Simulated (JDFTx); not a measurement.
# SrB6 (Pm-3m) in JDFTx: settings compared

The runs below take SrB6 through band structure, with LDA, PBE, PBEsol.

All numbers are computed with JDFTx 1.7.0 (patched build); they aren't measurements. Logs are shortened: lines on timing, memory, paths and dates and some standing lists are left out, and cuts for length are marked. The log counts tension as positive stress, the text compression.

**The experiment to reproduce.**

“Bulk Band Gaps in Divalent Hexaborides”, 2001, arxiv:cond-mat/0107429 reports, for a bulk crystal of SrB6: band gap 1.15 ± 0.1 eV.

The runs below are set against these values where they give the same quantity.

**1. Starting point**

Symmetry: Pm-3m, No. 221, cubic system. Conventional cell: a = 4.190 Å, b = 4.190 Å, c = 4.190 Å, α = 90.00°, β = 90.00°, γ = 90.00°. Sr (site symmetry m-3m) has 24 B at 3.09 Å as nearest neighbours. Around B (site symmetry 4mm) lie 5 B at 1.73 to 1.74 Å.

**2. Band structure, LDA**

Input file bands.in:

```
lattice \
    7.9179524622     0.0000000000     0.0000000000 \
    0.0000000000     7.9179524622     0.0000000000 \
    0.0000000000     0.0000000000     7.9179524622
coords-type Cartesian
ion Sr     0.0000000000     0.0000000000     0.0000000000 1
ion B      3.9589762311     6.2789363025     3.9589762311 1
ion B      3.9589762311     1.6390161597     3.9589762311 1
ion B      6.2789363025     3.9589762311     3.9589762311 1
ion B      1.6390161597     3.9589762311     3.9589762311 1
ion B      3.9589762311     3.9589762311     6.2789363025 1
ion B      3.9589762311     3.9589762311     1.6390161597 1

ion-species pseudo/Sr.upf
ion-species pseudo/B.upf
elec-cutoff 38 304
elec-ex-corr lda-PW
elec-smearing Fermi 0.0018374661
elec-n-bands 21
electronic-minimize nIterations 30 energyDiffThreshold 1e-06
davidson-band-ratio 1.3
forces-output-coords Cartesian
include path.kpoints
symmetries none
fix-electron-density run.$VAR

dump-name bands.$VAR
dump End Ecomponents EigStats BandEigs Kpoints Forces
```

Input file path.kpoints:

```
kpoint +0.0000000000 +0.0000000000 +0.0000000000 0.020000000000
kpoint +0.0000000000 +0.0833333333 +0.0000000000 0.020000000000
kpoint +0.0000000000 +0.1666666667 +0.0000000000 0.020000000000
kpoint +0.0000000000 +0.2500000000 +0.0000000000 0.020000000000
kpoint +0.0000000000 +0.3333333333 +0.0000000000 0.020000000000
kpoint +0.0000000000 +0.4166666667 +0.0000000000 0.020000000000
kpoint +0.0000000000 +0.5000000000 +0.0000000000 0.020000000000
kpoint +0.0833333333 +0.5000000000 +0.0000000000 0.020000000000
kpoint +0.1666666667 +0.5000000000 +0.0000000000 0.020000000000
kpoint +0.2500000000 +0.5000000000 +0.0000000000 0.020000000000
kpoint +0.3333333333 +0.5000000000 +0.0000000000 0.020000000000
kpoint +0.4166666667 +0.5000000000 +0.0000000000 0.020000000000
kpoint +0.5000000000 +0.5000000000 +0.0000000000 0.020000000000
kpoint +0.4444444444 +0.4444444444 +0.0000000000 0.020000000000
kpoint +0.3888888889 +0.3888888889 +0.0000000000 0.020000000000
kpoint +0.3333333333 +0.3333333333 +0.0000000000 0.020000000000
kpoint +0.2777777778 +0.2777777778 +0.0000000000 0.020000000000
kpoint +0.2222222222 +0.2222222222 +0.0000000000 0.020000000000
kpoint +0.1666666667 +0.1666666667 +0.0000000000 0.020000000000
kpoint +0.1111111111 +0.1111111111 +0.0000000000 0.020000000000
kpoint +0.0555555556 +0.0555555556 +0.0000000000 0.020000000000
kpoint +0.0000000000 +0.0000000000 +0.0000000000 0.020000000000
kpoint +0.0454545455 +0.0454545455 +0.0454545455 0.020000000000
kpoint +0.0909090909 +0.0909090909 +0.0909090909 0.020000000000
kpoint +0.1363636364 +0.1363636364 +0.1363636364 0.020000000000
kpoint +0.1818181818 +0.1818181818 +0.1818181818 0.020000000000
kpoint +0.2272727273 +0.2272727273 +0.2272727273 0.020000000000
kpoint +0.2727272727 +0.2727272727 +0.2727272727 0.020000000000
kpoint +0.3181818182 +0.3181818182 +0.3181818182 0.020000000000
kpoint +0.3636363636 +0.3636363636 +0.3636363636 0.020000000000
kpoint +0.4090909091 +0.4090909091 +0.4090909091 0.020000000000
kpoint +0.4545454545 +0.4545454545 +0.4545454545 0.020000000000
kpoint +0.5000000000 +0.5000000000 +0.5000000000 0.020000000000
kpoint +0.4500000000 +0.5000000000 +0.4500000000 0.020000000000
kpoint +0.4000000000 +0.5000000000 +0.4000000000 0.020000000000
kpoint +0.3500000000 +0.5000000000 +0.3500000000 0.020000000000
kpoint +0.3000000000 +0.5000000000 +0.3000000000 0.020000000000
kpoint +0.2500000000 +0.5000000000 +0.2500000000 0.020000000000
kpoint +0.2000000000 +0.5000000000 +0.2000000000 0.020000000000
kpoint +0.1500000000 +0.5000000000 +0.1500000000 0.020000000000
kpoint +0.1000000000 +0.5000000000 +0.1000000000 0.020000000000
kpoint +0.0500000000 +0.5000000000 +0.0500000000 0.020000000000
kpoint +0.0000000000 +0.5000000000 +0.0000000000 0.020000000000
kpoint +0.5000000000 +0.5000000000 +0.0000000000 0.020000000000
kpoint +0.5000000000 +0.5000000000 +0.0833333333 0.020000000000
kpoint +0.5000000000 +0.5000000000 +0.1666666667 0.020000000000
kpoint +0.5000000000 +0.5000000000 +0.2500000000 0.020000000000
kpoint +0.5000000000 +0.5000000000 +0.3333333333 0.020000000000
kpoint +0.5000000000 +0.5000000000 +0.4166666667 0.020000000000
kpoint +0.5000000000 +0.5000000000 +0.5000000000 0.020000000000
```

Potentials or basis: PseudoDojo-SR-LDA-0.4.1-standard with smoothed tails.

The run is started by

```
$ jdftx -c 1 -i bands.in -o bands.out
```

Output:

```text
*************** JDFTx 1.7.0 (patched build) ***************

Input parsed successfully to the following command list (including defaults):
[... the input with its defaults ...]

---------- Initializing the Grid ----------
R =
[      7.91795            0            0  ]
[            0      7.91795            0  ]
[            0            0      7.91795  ]
unit cell volume = 496.408
G =
[   0.793537          0          0  ]
[          0   0.793537          0  ]
[          0          0   0.793537  ]
Minimum fftbox size, Smin = [  64  64  64  ]
Chosen fftbox size, S = [  64  64  64  ]

---------- Initializing tighter grid for wavefunction operations ----------
R =
[      7.91795            0            0  ]
[            0      7.91795            0  ]
[            0            0      7.91795  ]
unit cell volume = 496.408
G =
[   0.793537          0          0  ]
[          0   0.793537          0  ]
[          0          0   0.793537  ]
Minimum fftbox size, Smin = [  44  44  44  ]
Chosen fftbox size, S = [  48  48  48  ]

---------- Exchange Correlation functional ----------
Initalized Slater LDA exchange.
Initalized Perdew-Wang LDA correlation.

---------- Setting up pseudopotentials ----------
Width of ionic core gaussian charges (only for fluid interactions / plotting) set to 0

Reading pseudopotential file 'pseudo/Sr.upf':
  'Sr' pseudopotential, 'SLA  PW   NOGX NOGC' functional
  Generated using ONCVPSP code by D. R. Hamann
  10 valence electrons, 3 orbitals, 6 projectors, 1001 radial grid points, with lMax = 2
    4S    l: 0   occupation:  2.0   eigenvalue: -1.503733
    4P    l: 1   occupation:  6.0   eigenvalue: -0.840087
    5S    l: 0   occupation:  2.0   eigenvalue: -0.133819
  Core radius for overlap checks: 1.50 bohrs.

Reading pseudopotential file 'pseudo/B.upf':
  'B' pseudopotential, 'SLA  PW   NOGX NOGC' functional
  Generated using ONCVPSP code by D. R. Hamann
  3 valence electrons, 2 orbitals, 4 projectors, 1001 radial grid points, with lMax = 1
    2S    l: 0   occupation:  2.0   eigenvalue: -0.344843
    2P    l: 1   occupation:  1.0   eigenvalue: -0.136532
  Core radius for overlap checks: 1.18 bohrs.

Initialized 2 species with 7 total atoms.

Folded 50 k-points by 1x1x1 to 50 k-points.

---------- Setting up k-points, bands, fillings ----------
No reducable k-points.
Computing the number of bands and number of electrons
Calculating initial fillings.
nElectrons:  28.000000   nBands: 21   nStates: 50

----- Setting up reduced wavefunction bases (one per k-point) -----
average nbasis = 5549.900 , ideal nbasis = 5554.028

---------- Setting up ewald sum ----------
Optimum gaussian width for ewald sums = 2.283880 bohr.
Real space sum over 729 unit cells with max indices [  4  4  4  ]
Reciprocal space sum over 3375 terms with max indices [  7  7  7  ]

---------- Allocating electronic variables ----------
Reading n from file 'run.n' ... done
Initializing wave functions:  linear combination of atomic orbitals

----------- Band structure minimization -------------
Minimization will be done independently for each quantum number.

---- Minimization of quantum number:     0  [ +0.0000000 +0.0000000 +0.0000000 ]  0.040000000 ----
BandDavidson: Iter:   0  Eband: +0.149871219532169
BandDavidson: Iter:   1  Eband: +0.127872200659134  dEband: -2.199902e-02
BandDavidson: Iter:   2  Eband: +0.124078359600431  dEband: -3.793841e-03
BandDavidson: Iter:   3  Eband: +0.117198507527039  dEband: -6.879852e-03
[... 1114 lines of inner loops ...]
BandDavidson: Iter:  30  Eband: +0.131937552132249  dEband: -2.309239e-05
BandDavidson: None of the convergence criteria satisfied after 30 iterations.
BandMinimize: None of the convergence criteria satisfied for 4 of 50 quantum numbers.
	FillingsUpdate:  mu: +0.314952773  nElectrons: 28.000000
WARNING: these k-points are no uniform mesh, so that mu and the fillings of partly filled bands are only those of these points: take mu from the calculation that made the density or potential.

Dumping 'bands.eigStats' ...
	eMin: -0.953125 at state 21 ( [ +0.000000 +0.000000 +0.000000 ] spin 0 )
	HOMO: +0.313071 at state 42 ( [ +0.000000 +0.500000 +0.000000 ] spin 0 )
	mu  : +0.314953
	LUMO: +0.316007 at state 6 ( [ +0.000000 +0.500000 +0.000000 ] spin 0 )
	eMax: +0.616334 at state 49 ( [ +0.500000 +0.500000 +0.500000 ] spin 0 )
	HOMO-LUMO gap: +0.002936
	Optical gap  : +0.002936 at state 6 ( [ +0.000000 +0.500000 +0.000000 ] spin 0 )
WARNING: the last solve of the electrons (or of bands or displaced states from it) ended unconverged.
Done!
[note: mu, HOMO and LUMO in a band run belong to the points of the path alone and aren't those of the crystal]
```

Run time: 2.1 min. Hardware: 1 thread of Arm Neoverse V1, shared host; peak memory 0.19 GiB.

What came out:

| Quantity | Value |
| --- | --- |
| Band gap along the path | 0.08 eV, direct |

Levels at the corners of the path, in eV from the valence-band top:
```csv
point,band 11,band 12,band 13,band 14,band 15,band 16,band 17,band 18
Γ,-4.80,-0.34,-0.34,-0.34,3.07,3.07,3.07,4.15
X,-2.02,-2.02,-1.46,0.00,0.08,3.75,3.75,4.55
M,-2.56,-2.56,-1.18,-1.18,3.56,3.56,5.29,5.38
Γ,-4.80,-0.34,-0.34,-0.34,3.07,3.07,3.07,4.15
R,-3.60,-0.87,-0.87,-0.87,5.17,5.47,6.85,6.85
X,-2.02,-2.02,-1.46,0.00,0.08,3.75,3.75,4.55
M,-2.56,-2.56,-1.18,-1.18,3.56,3.56,5.29,5.38
R,-3.60,-0.87,-0.87,-0.87,5.17,5.47,6.85,6.85
```

Caveat: the top bands aren't converged at some points of the path.

**3. Band structure, PBE**

Input file bands.in:

```
lattice Cubic 7.9179524622
coords-type Lattice
ion Sr     0.0000000000     0.0000000000     0.0000000000 1
ion B      0.5000000000     0.7930000000     0.5000000000 1
ion B      0.5000000000     0.2070000000     0.5000000000 1
ion B      0.7930000000     0.5000000000     0.5000000000 1
ion B      0.2070000000     0.5000000000     0.5000000000 1
ion B      0.5000000000     0.5000000000     0.7930000000 1
ion B      0.5000000000     0.5000000000     0.2070000000 1

ion-species pseudo/Sr.upf
ion-species pseudo/B.upf
elec-cutoff 38 304
elec-ex-corr gga-PBE
elec-smearing Fermi 0.0018374661
elec-n-bands 21
electronic-minimize nIterations 30 energyDiffThreshold 1e-06
davidson-band-ratio 1.3
forces-output-coords Cartesian
include path.kpoints
symmetries none
fix-electron-density run.$VAR

dump-name bands.$VAR
dump End Ecomponents EigStats BandEigs Kpoints Forces
```

path.kpoints is that of step 2.

Potentials or basis: PseudoDojo-SR-PBE-0.5-standard with smoothed tails.

The run is started by

```
$ jdftx -c 1 -i bands.in -o bands.out
```

It took 2.1 min on 1 thread of Arm Neoverse V1, shared host; peak memory 0.19 GiB.

Results (log left out):

```yaml
Band_gap_along_the_path: 0.18 eV, direct
```

Levels at the corners of the path, in eV from the valence-band top:
| point | band 11 | band 12 | band 13 | band 14 | band 15 | band 16 | band 17 | band 18 |
| --- | --- | --- | --- | --- | --- | --- | --- | --- |
| Γ | -4.91 | -0.34 | -0.34 | -0.34 | 3.09 | 3.09 | 3.09 | 4.30 |
| X | -2.03 | -2.03 | -1.46 | 0.00 | 0.18 | 3.79 | 3.79 | 4.68 |
| M | -2.56 | -2.56 | -1.18 | -1.18 | 3.61 | 3.61 | 5.37 | 5.43 |
| Γ | -4.91 | -0.34 | -0.34 | -0.34 | 3.09 | 3.09 | 3.09 | 4.30 |
| R | -3.61 | -0.86 | -0.86 | -0.86 | 5.14 | 5.68 | 6.91 | 6.93 |
| X | -2.03 | -2.03 | -1.46 | 0.00 | 0.18 | 3.79 | 3.79 | 4.68 |
| M | -2.56 | -2.56 | -1.18 | -1.18 | 3.61 | 3.61 | 5.37 | 5.43 |
| R | -3.61 | -0.86 | -0.86 | -0.86 | 5.14 | 5.68 | 6.91 | 6.91 |

Caveat: the top bands aren't converged at some points of the path.

**4. Band structure, PBEsol**

Input file bands.in:

```
lattice \
    7.9179524622     0.0000000000     0.0000000000 \
    0.0000000000     7.9179524622     0.0000000000 \
    0.0000000000     0.0000000000     7.9179524622
coords-type Cartesian
ion Sr     0.0000000000     0.0000000000     0.0000000000 1
ion B      3.9589762311     6.2789363025     3.9589762311 1
ion B      3.9589762311     1.6390161597     3.9589762311 1
ion B      6.2789363025     3.9589762311     3.9589762311 1
ion B      1.6390161597     3.9589762311     3.9589762311 1
ion B      3.9589762311     3.9589762311     6.2789363025 1
ion B      3.9589762311     3.9589762311     1.6390161597 1

ion-species pseudo/Sr.upf
ion-species pseudo/B.upf
elec-cutoff 38 304
elec-ex-corr gga-PBEsol
elec-smearing Fermi 0.0018374661
elec-n-bands 21
electronic-minimize nIterations 30 energyDiffThreshold 1e-06
davidson-band-ratio 1.3
forces-output-coords Cartesian
include path.kpoints
symmetries none
fix-electron-density run.$VAR

dump-name bands.$VAR
dump End Ecomponents EigStats BandEigs Kpoints Forces
```

path.kpoints is that of step 3.

Potentials or basis: PseudoDojo-SR-PBEsol-0.4.1-standard with smoothed tails.

The run is started by

```
$ jdftx -c 1 -i bands.in -o bands.out
```

Output:

```text
*************** JDFTx 1.7.0 (patched build) ***************

Input parsed successfully to the following command list (including defaults):
[... the input with its defaults ...]

---------- Initializing the Grid ----------
R =
[      7.91795            0            0  ]
[            0      7.91795            0  ]
[            0            0      7.91795  ]
unit cell volume = 496.408
G =
[   0.793537          0          0  ]
[          0   0.793537          0  ]
[          0          0   0.793537  ]
Minimum fftbox size, Smin = [  64  64  64  ]
Chosen fftbox size, S = [  64  64  64  ]

---------- Initializing tighter grid for wavefunction operations ----------
R =
[      7.91795            0            0  ]
[            0      7.91795            0  ]
[            0            0      7.91795  ]
unit cell volume = 496.408
G =
[   0.793537          0          0  ]
[          0   0.793537          0  ]
[          0          0   0.793537  ]
Minimum fftbox size, Smin = [  44  44  44  ]
Chosen fftbox size, S = [  48  48  48  ]

---------- Exchange Correlation functional ----------
Initalized PBEsol GGA exchange.
Initalized PBEsol GGA correlation.

---------- Setting up pseudopotentials ----------
Width of ionic core gaussian charges (only for fluid interactions / plotting) set to 0

Reading pseudopotential file 'pseudo/Sr.upf':
  'Sr' pseudopotential, 'PBESOL' functional
  Generated using ONCVPSP code by D. R. Hamann
  10 valence electrons, 3 orbitals, 6 projectors, 1001 radial grid points, with lMax = 2
    4S    l: 0   occupation:  2.0   eigenvalue: -1.502109
    4P    l: 1   occupation:  6.0   eigenvalue: -0.838136
    5S    l: 0   occupation:  2.0   eigenvalue: -0.129954
  Core radius for overlap checks: 1.50 bohrs.

Reading pseudopotential file 'pseudo/B.upf':
  'B' pseudopotential, 'PBESOL' functional
  Generated using ONCVPSP code by D. R. Hamann
  3 valence electrons, 2 orbitals, 4 projectors, 1001 radial grid points, with lMax = 1
    2S    l: 0   occupation:  2.0   eigenvalue: -0.344017
    2P    l: 1   occupation:  1.0   eigenvalue: -0.130657
  Core radius for overlap checks: 1.18 bohrs.

Initialized 2 species with 7 total atoms.

Folded 50 k-points by 1x1x1 to 50 k-points.

---------- Setting up k-points, bands, fillings ----------
No reducable k-points.
Computing the number of bands and number of electrons
Calculating initial fillings.
nElectrons:  28.000000   nBands: 21   nStates: 50

----- Setting up reduced wavefunction bases (one per k-point) -----
average nbasis = 5549.900 , ideal nbasis = 5554.028

---------- Setting up ewald sum ----------
Optimum gaussian width for ewald sums = 2.283880 bohr.
Real space sum over 729 unit cells with max indices [  4  4  4  ]
Reciprocal space sum over 3375 terms with max indices [  7  7  7  ]

---------- Allocating electronic variables ----------
Reading n from file 'run.n' ... done
Initializing wave functions:  linear combination of atomic orbitals

----------- Band structure minimization -------------
Minimization will be done independently for each quantum number.

---- Minimization of quantum number:     0  [ +0.0000000 +0.0000000 +0.0000000 ]  0.040000000 ----
BandDavidson: Iter:   0  Eband: +0.154548027178024
BandDavidson: Iter:   1  Eband: +0.132472190375575  dEband: -2.207584e-02
BandDavidson: Iter:   2  Eband: +0.128954126895717  dEband: -3.518063e-03
BandDavidson: Iter:   3  Eband: +0.122285052483662  dEband: -6.669074e-03
[... 1102 lines of inner loops ...]
BandDavidson: Iter:  30  Eband: +0.138246849055431  dEband: -2.154638e-04
BandDavidson: None of the convergence criteria satisfied after 30 iterations.
BandMinimize: None of the convergence criteria satisfied for 4 of 50 quantum numbers.
	FillingsUpdate:  mu: +0.321618960  nElectrons: 28.000000
WARNING: these k-points are no uniform mesh, so that mu and the fillings of partly filled bands are only those of these points: take mu from the calculation that made the density or potential.

Dumping 'bands.eigStats' ...
	eMin: -0.946385 at state 21 ( [ +0.000000 +0.000000 +0.000000 ] spin 0 )
	HOMO: +0.319649 at state 42 ( [ +0.000000 +0.500000 +0.000000 ] spin 0 )
	mu  : +0.321619
	LUMO: +0.322781 at state 6 ( [ +0.000000 +0.500000 +0.000000 ] spin 0 )
	eMax: +0.623417 at state 32 ( [ +0.500000 +0.500000 +0.500000 ] spin 0 )
	HOMO-LUMO gap: +0.003132
	Optical gap  : +0.003132 at state 6 ( [ +0.000000 +0.500000 +0.000000 ] spin 0 )
WARNING: the last solve of the electrons (or of bands or displaced states from it) ended unconverged.
Done!
[note: mu, HOMO and LUMO in a band run belong to the points of the path alone and aren't those of the crystal]
```

Run time: 2.1 min. Hardware: 1 thread of Arm Neoverse V1, shared host; peak memory 0.19 GiB.

Results:

```yaml
Band_gap_along_the_path: 0.09 eV, direct
```

Levels at the corners of the path, in eV from the valence-band top:
```csv
point,band 10,band 11,band 12,band 13,band 14,band 15,band 16,band 17,band 18,band 19
Γ,-4.89,-4.89,-0.35,-0.35,-0.35,3.06,3.06,3.06,4.21,4.21
X,-4.44,-2.04,-2.04,-1.44,0.00,0.09,3.75,3.75,4.56,5.21
M,-4.55,-2.58,-2.58,-1.16,-1.16,3.54,3.54,5.35,5.36,5.97
Γ,-4.89,-4.89,-0.35,-0.35,-0.35,3.06,3.06,3.06,4.21,4.21
R,-3.64,-3.64,-0.84,-0.84,-0.84,5.10,5.53,6.90,6.90,6.94
X,-4.44,-2.04,-2.04,-1.44,0.00,0.09,3.75,3.75,4.56,5.21
M,-4.55,-2.58,-2.58,-1.16,-1.16,3.54,3.54,5.35,5.36,5.97
R,-3.64,-3.64,-0.84,-0.84,-0.84,5.10,5.53,6.90,6.90,7.01
```

Caveat: the top bands aren't converged at some points of the path.

**5. Comparison with measurements**

Step 2. Measured gap of SrB6: 1.15 eV (“Bulk Band Gaps in Divalent Hexaborides”, 2001, arxiv:cond-mat/0107429). This calculation gives 0.08 eV (-1.07 eV). So large a miss can be the level of theory's own, or it may mean another phase, state or a wrong row. Spin-orbit coupling on Sr is left out. The value is that of LDA, without temperature or zero-point motion. Semilocal functionals fall short of measured gaps as a rule.

Step 3. Measured gap of SrB6: 1.15 eV (“Bulk Band Gaps in Divalent Hexaborides”, 2001, arxiv:cond-mat/0107429). This calculation gives 0.18 eV (-0.97 eV). Spin-orbit coupling on Sr is left out. The value is that of PBE, without temperature or zero-point motion. Semilocal functionals fall short of measured gaps as a rule.

Step 4. Against the measured gap of SrB6, 1.15 eV (“Bulk Band Gaps in Divalent Hexaborides”, 2001, arxiv:cond-mat/0107429), the calculated 0.09 eV is off by -1.06 eV. So large a miss can be the level of theory's own, or it may mean another phase, state or a wrong row. Spin-orbit coupling on Sr is left out. The value is that of PBEsol, without temperature or zero-point motion. Semilocal functionals fall short of measured gaps as a rule.
